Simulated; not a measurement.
# Gradients around a point defect in CsBr with potassium replacing Cs

Defect: potassium replacing Cs, neutral cell, 32 atoms; a supercell of CsBr (CsCl type, Pm-3m) built from a computed structure from the Materials Project (it need not be an observed phase), with the ions relaxed around the defect (PBE).

```cif
data_structure
_symmetry_space_group_name_H-M 'P 1'
_symmetry_Int_Tables_number 1
_cell_length_a 12.2347
_cell_length_b 12.2347
_cell_length_c 12.2347
_cell_angle_alpha 60.000
_cell_angle_beta 60.000
_cell_angle_gamma 60.000
_cell_volume 1294.99
loop_
_atom_site_label
_atom_site_type_symbol
_atom_site_fract_x
_atom_site_fract_y
_atom_site_fract_z
_atom_site_occupancy
K1 K 0.00000 0.00000 0.00000 1
Cs2 Cs 0.50000 0.00000 0.00000 1
Cs3 Cs 0.00000 0.50000 0.00000 1
Cs4 Cs 0.00000 0.00000 0.50000 1
Cs5 Cs 0.25000 0.25000 0.25000 1
Cs6 Cs 0.50000 0.50000 0.00000 1
Cs7 Cs 0.50000 0.00000 0.50000 1
Cs8 Cs 0.75138 0.24862 0.24862 1
Cs9 Cs 0.00000 0.50000 0.50000 1
Cs10 Cs 0.24862 0.75138 0.24862 1
Cs11 Cs 0.24862 0.24862 0.75138 1
Cs12 Cs 0.50000 0.50000 0.50000 1
Cs13 Cs 0.75138 0.75138 0.24862 1
Cs14 Cs 0.75138 0.24862 0.75138 1
Cs15 Cs 0.24862 0.75138 0.75138 1
Cs16 Cs 0.75000 0.75000 0.75000 1
Br17 Br 0.12241 0.12241 0.12241 1
Br18 Br 0.63277 0.12241 0.12241 1
Br19 Br 0.12241 0.63277 0.12241 1
Br20 Br 0.12241 0.12241 0.63277 1
Br21 Br 0.37435 0.37435 0.37435 1
Br22 Br 0.62565 0.62565 0.12305 1
Br23 Br 0.62565 0.12305 0.62565 1
Br24 Br 0.87695 0.37435 0.37435 1
Br25 Br 0.12305 0.62565 0.62565 1
Br26 Br 0.37435 0.87695 0.37435 1
Br27 Br 0.37435 0.37435 0.87695 1
Br28 Br 0.62565 0.62565 0.62565 1
Br29 Br 0.87759 0.87759 0.36723 1
Br30 Br 0.87759 0.36723 0.87759 1
Br31 Br 0.36723 0.87759 0.87759 1
Br32 Br 0.87759 0.87759 0.87759 1
```

Atoms are numbered from 1 in the order listed; like atoms form one site, named after its first atom.

The defect sits at fractional position (0.0000, 0.0000, 0.0000).

Computed with an electronic-structure code: DFT, PBE, plane waves and PAW, scalar-relativistic, 420 eV cutoff, Γ-centred 2×2×2 k-points, Fermi–Dirac smearing 0.01 eV.

V_zz is the principal component of the electric field gradient with the largest magnitude, η = (V_xx − V_yy)/V_zz and C_Q = eQV_zz/h.

Moments used: Q(39K) = 60.30 mb; Q(79Br) = 308.7 mb; Q(133Cs) = -3.430 mb.

**Question.** What gradients do the nuclei at and around the defect feel?

**Answer.** The run is not spin-polarised.

| site | atoms alike | distance (Å) | V_zz (10²¹ V/m²) | η | C_Q (MHz) |
| --- | --- | --- | --- | --- | --- |
| K | 1 | 0.00 | 0.00 | – | 0 |
| Br17 | 8 | 3.67 | 1.27 | 0.00 | 9.49 |
| Cs8 | 6 | 4.30 | -0.57 | 0.00 | 0.047 |
| Cs2 | 6 | 6.12 | 0.41 | 0.74 | -0.034 |
| Br21 | 8 | 7.17 | 0.23 | 0.00 | 1.70 |
| Cs5 | 2 | 7.49 | 0.00 | – | 0 |
| Cs12 | 1 | 8.65 | 0.00 | – | 0 |

In the pure host every site is cubic and has no gradient, so all of these come from the defect and its images.

The impurity has 8 Br at 3.67 Å.

The defect repeats with the cell of 32 atoms, so it feels its images. Cs2, Br21, Cs5 and Cs12 lie about as near to a second image as to the first, so V_zz and η there (zeros too) aren't those beside a lone defect. The relaxation keeps the site symmetry m-3m of the start, so the impurity can't leave its site; a start off the site could end lower. Without spin–orbit coupling (the program notes it for Cs) the gradients can shift by some per cent, and by up to a factor of two, as the program warns.

The run behind this (32 atoms in its input) took 70 s of wall time on one thread of Intel Xeon 6975P-C (Granite Rapids). Launch command: `dft run input.yaml --threads 1 --pin off --max-ram 3072MiB --backend cpu --events-out ev --progress --plain --runs-dir out`. The machine was shared, and the program was a development build.
